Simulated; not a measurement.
# Zr3Cd: what symmetry allows forces and stress to be

```yaml
crystal:
  lattice:
    - [4.44052, 0.08910, -0.08910]
    - [0.08910, 4.44052, -0.08910]
    - [-0.08910, -0.08910, 4.44052]
  atoms:
    - { symbol: Zr, position: [0.00677, 0.49322, 0.49134] }
    - { symbol: Zr, position: [0.50866, 0.00677, 0.50678] }
    - { symbol: Zr, position: [0.49322, 0.50866, 0.99323] }
    - { symbol: Cd, position: [0.99135, 0.99135, 0.00865] }
```

Theory: DFT PBE, scalar-relativistic, plane waves, PAW.

Cutoff 420 eV; k points 9×9×9 on the computed 4-atom cell (Γ-centred); Gaussian smearing, width 0.10 eV; no spin polarisation.

This distorted cell has space group R3, with 3 operations.

**Question.** Without a calculation: in which directions can each atom feel a force?

**Answer.** A force must be left unchanged by every operation that keeps its atom in place, so it lies in the space that those operations leave fixed. Atoms that the group maps onto each other feel forces of one size.
```csv
atom,site symmetry,operations at the site,equivalent to atom,allowed force (Cartesian)
Zr1,1,1,1,any direction
Zr2,1,1,1,any direction
Zr3,1,1,1,any direction
Cd4,3.,3,4,"along (0.58, 0.58, -0.58)"
```

That leaves 4 independent force components of 12, tied by 1 condition that the forces sum to zero, so 3 remain. A relaxation in this cell that keeps the symmetry moves the atoms in these directions alone.

**Question.** And the stress tensor?

**Answer.** It must be invariant under the point group, which leaves 2 independent components: xx = yy, xx = zz, yy = zz, yz = xz. Further linear relations between components hold in this frame.

**Question.** Do the computed values obey this?

**Answer.** Yes. Forces (eV/Å):
```
Zr1 -0.236  0.275  0.263
Zr2 -0.263 -0.236 -0.275
Zr3  0.275 -0.263  0.236
Cd4  0.224  0.224 -0.224
```

Stress (GPa, compression positive, xx yy zz yz xz xy): 1.77 1.77 1.77 2.47 2.47 -2.47. The program imposes the same operations on density, forces and stress, so this confirms the analysis and is no independent test of the calculation.

Cost: the PBE single point behind this (4 atoms in its input) took 7.4 s of wall time on one thread (processor not recorded). The program was a development build.
